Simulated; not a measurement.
InTe:

```
CELL_PARAMETERS angstrom
0.00000 3.08000 3.08000
3.08000 0.00000 3.08000
3.08000 3.08000 0.00000
ATOMIC_POSITIONS crystal
Te 0.50000 0.50000 0.50000
In 0.00000 0.00000 0.00000
```

```yaml
Program: an electronic-structure code
Task: relaxation of cell and atoms
Functional: PBE
Potentials_or_basis: built-in PAW
Cutoff: "420 eV (not typed: the program's choice for these potentials)"
k_mesh: 8 × 8 × 8
Occupations: fermi-dirac, width 0.05 eV
Spin: no spin polarisation
```

At the start: volume 29.22 Å³/atom.

Question: Where does the relaxation end?

Answer: It ends after 5 steps and the volume is 31.18 Å³/atom (+6.7 %); space group Fm-3m (No. 225, to 0.05 Å).

Step by step:
```csv
step,energy change (eV),largest force (eV/Å),volume (Å³)
1,0.0000,0.0000,58.44
2,-0.0308,0.0000,63.62
3,-0.0339,0.0000,62.52
4,-0.0340,0.0000,62.37
5,-0.0348,0.0000,62.37
```

Final structure:
```
Te In
1.0
     0.00000    3.14756    3.14756
     3.14756    0.00000    3.14756
     3.14756    3.14756    0.00000
Te In
1 1
Cartesian
  3.1476 3.1476 3.1476
  0.0000 0.0000 0.0000
```

Caveat: the plane-wave basis is chosen anew once the cell has moved, so the energies of steps on either side of that aren't comparable.

Timing: the PBE cell relaxation behind this (2 atoms in its input) took 4.2 s (wall time) on 2 threads of Arm Neoverse V1, with a peak memory of 0.35 GiB. The command was `dft run input.yaml --threads 2 --pin off --max-ram 5632MiB --backend cpu --events-out ev --progress --plain --runs-dir out`. The host was shared, so the time is rough. The program was a development build.
